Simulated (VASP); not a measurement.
Wanted: the native input for a VASP 6.6.1 run.

| Quantity | Value |
| --- | --- |
| Task | single point |
| Functional | r2SCAN |
| Potentials or basis | VASP PAW PBE potentials, release 64 (Ag, Br) |
| Cutoff | 520 eV |
| k mesh | 7 × 7 × 7 |
| Occupations | fermi-dirac, width 0.02 eV |
| Spin | no spin polarisation |
| Dipole correction | no |
| Further INCAR settings | ALGO = Normal; EDIFF = 1e-06; NBANDS = 16 |

AgBr:

```
Ag Br
1.0
     0.11569    2.95001    2.95001
     2.95001    0.11569    2.95001
     2.95001    2.95001    0.11569
Ag Br
1 1
Direct
  0.00000 0.00000 0.00000
  0.50000 0.50000 0.50000
```

The cell is a database's computed one.

The cell isn't the ideal one: equal xy, yz and zx shear strains of +4 %.

These files were run (other wordings do the same):

POSCAR

```
AgBr
1.0
    0.1156867792      2.9500128689      2.9500128689
    2.9500128689      0.1156867792      2.9500128689
    2.9500128689      2.9500128689      0.1156867792
Ag Br
1 1
Direct
    0.0000000000      0.0000000000      0.0000000000
    0.5000000000      0.5000000000      0.5000000000
```

INCAR.step1

```
SYSTEM = AgBr
PREC = Accurate ; ENCUT = 520
ISMEAR = -1 ; SIGMA = 0.02
LREAL = .FALSE. ; LASPH = .TRUE.
NELM = 80 ; NBANDS = 16
GGA = PE ; ALGO = Normal
EDIFF = 1E-4 ; LWAVE = .TRUE.
LCHARG = .FALSE.
```

INCAR.step2

```
SYSTEM = AgBr
PREC = Accurate ; ENCUT = 520
EDIFF = 1E-6 ; ISMEAR = -1
SIGMA = 0.02 ; LREAL = .FALSE.
LASPH = .TRUE. ; NELM = 80
ALGO = Normal ; ISIF = 2
LWAVE = .FALSE. ; LCHARG = .FALSE.
METAGGA = R2SCAN ; LMIXTAU = .TRUE.
NBANDS = 16 ; ISTART = 1
```

KPOINTS

```
Automatic mesh
0
G
  7 7 7
  0 0 0
```

Potentials or basis: VASP PAW PBE potentials, release 64 (Ag, Br).

Launch:

```console
$ cat potpaw_PBE.64/Ag/POTCAR potpaw_PBE.64/Br/POTCAR > POTCAR
$ cp INCAR.step1 INCAR
$ mpirun -np 1 vasp_std > vasp.out
$ cp INCAR.step2 INCAR
$ mpirun -np 1 vasp_std > vasp.out
```

Results of the run:

```yaml
Pressure: 0.0 GPa
Band_gap_on_the_k_mesh: 1.27 eV, indirect (least direct gap 3.06 eV)
```

Caveat: the PAW data sets were made with another functional, which shifts forces and pressure a little; an odd mesh through Γ misses points on the zone boundary, where band edges often lie.

Run time: 57 s on 1 thread of Intel(R) Xeon(R) Platinum 8488C (Sapphire Rapids) (shared host), peak memory 0.2 GiB.
